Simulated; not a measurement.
Input and command of a calculation (plane waves; scalar-relativistic PAW potentials unless the input names others):

```yaml
crystal:
  lattice:
    - [2.8881823241, 0.0, 0.0]
    - [-1.444091162, 2.5012392635, 0.0]
    - [0.0, 0.0, 2.842112082]
  atoms:
    - { symbol: Ta, position: [0.3333333333, 0.6666666667, 0.5] }
    - { symbol: "N", position: [0.0, 0.0, 0.0] }
basis:
  ecutwfc: 420
kpoints:
  mp_grid: { grid: [18, 18, 14] }
hamiltonian:
  xc: pbe
  pseudopotentials: { kind: nc }
scf:
  occupations: { method: gaussian, width: 0.1 }
  max_iter: 50
output:
  forces: true
  eigenvalues: true
  stress: true
relax:
  adjacent_minimum: "off"
  f_tol: 0.01
  max_steps: 30
  cell: { stress_tol: 0.1, fix: [volume] }
magnetization:
  spin_polarized: true
  spin_orbit: true
```

```bash
dft run input.yaml --threads 1 --pin off --max-ram 2560MiB --backend cpu --events-out ev --progress --plain --runs-dir out
```

Question: What is wrong with this input?

Answer: The program refuses it, because of spin-orbit coupling on scalar files and without noncollinear: true (magnetization: not typed → {"spin_polarized": true, "spin_orbit": true}; hamiltonian.pseudopotentials: not typed → {"kind": "nc"}). Without those keys it is accepted.

Abridged log:
```
Error: 2 input errors — fix all and re-run
  1. inconsistent input (magnetization.spin_orbit, magnetization.noncollinear): true requires noncollinear: true — spin–orbit coupling acts on 2-spinor wavefunctions; set both flags
  2. inconsistent input (magnetization.spin_orbit, hamiltonian.pseudopotentials.kind): true requires a fully-relativistic hamiltonian.pseudopotentials.kind (nc_fr or paw_fr), or kind: all_electron without datasets and paw, which then solves Dirac's equation on LAPW. paw_fr resolves this project's PAW files (source: dft) by j as it reads them
```